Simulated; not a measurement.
Runs of the program on NbC (Niobocarbide). The structure is cubic, space group Fm-3m (No. 225). The conventional cell has a = 4.469 Å, b = 4.469 Å, c = 4.469 Å, α = 90.00°, β = 90.00°, γ = 90.00°. Nb (site symmetry m-3m) is surrounded by 6 C at 2.23 Å. C (site symmetry m-3m) is surrounded by 6 Nb at 2.23 Å.

```csv
task,level,spin,cell,k mesh,mesh quality,gap on the mesh (eV),pressure (GPa),relaxed volume (Å³/atom)
single point,PBE0,"SOC, no magnetisation",as given,4 × 4 × 4,coarse,none,-2.2,-
relaxation of cell and atoms,RPBE+D4,off,relaxed,10 × 10 × 10,not flagged,none,0.0,11.01
relaxation of cell and atoms,PBE0,off,relaxed,5 × 5 × 5,coarse,none,0.0,(c)
relaxation of cell and atoms,BLYP+D4,off,relaxed,10 × 10 × 10,not flagged,none,0.0,11.29
relaxation of cell and atoms,PBEsol+D3(BJ),off,relaxed,10 × 10 × 10,not flagged,none,0.0,10.78
relaxation of cell and atoms,PBEsol+D4,off,relaxed,10 × 10 × 10,not flagged,none,0.0,(b)
relaxation of cell and atoms,revPBE+D3(BJ),off,relaxed,10 × 10 × 10,not flagged,none,0.0,(a)
relaxation of cell and atoms,RPBE+D3(BJ),off,relaxed,10 × 10 × 10,not flagged,-,0.0,9.97
```

Alike in all rows: potentials or basis built-in PAW; cutoff (eV) 420; smearing fermi-dirac 0.05 eV.

**Question.** Fill in the values left out.

**Answer.** (a) 10.87; (b) 10.91; (c) 11.03.

Caveats: some runs use coarse meshes; the PAW data sets come from PBE, with cores solved anew for the run's functional, which leaves a small shift of forces and pressure; the plane-wave basis is chosen anew once the cell has moved, so the energies of steps on either side of that aren't comparable (some runs); pairwise dispersion overbinds metals, which lowers pressure and volume (some runs); the thresholds are loose for stress (some runs); the volume moved by -11 % from the deposited cell, more than functionals usually miss (some runs).

A k mesh can miss the band edges, and rows without SOC leave out spin-orbit coupling on Nb.

A gap of «none» marks a metal or a gap under the smearing width.

Runs at the PBE level aren't shown here.

Run times: 8 timed runs behind this (inputs of 2 atoms) took 3 to 27 s of wall time each (median 4.3 s), on 2 threads of Arm Neoverse V1 or Arm Neoverse V2. Of these: revPBE+D3(BJ) cell relaxation, 3 s; BLYP+D4 cell relaxation, 3.3 s; PBEsol+D3(BJ) cell relaxation, 4.2 s; RPBE+D3(BJ) cell relaxation, 4.4 s; PBE0 single point with spin-orbit coupling, 20 s; PBE0 cell relaxation, 27 s. Launch command: `dft run input.yaml --threads 2 --pin off --max-ram 5632MiB --backend cpu --events-out ev --progress --plain --runs-dir out`. The times give a sense of scale, and aren't a controlled comparison. The hosts were shared, so the times are rough. The program was a development build.
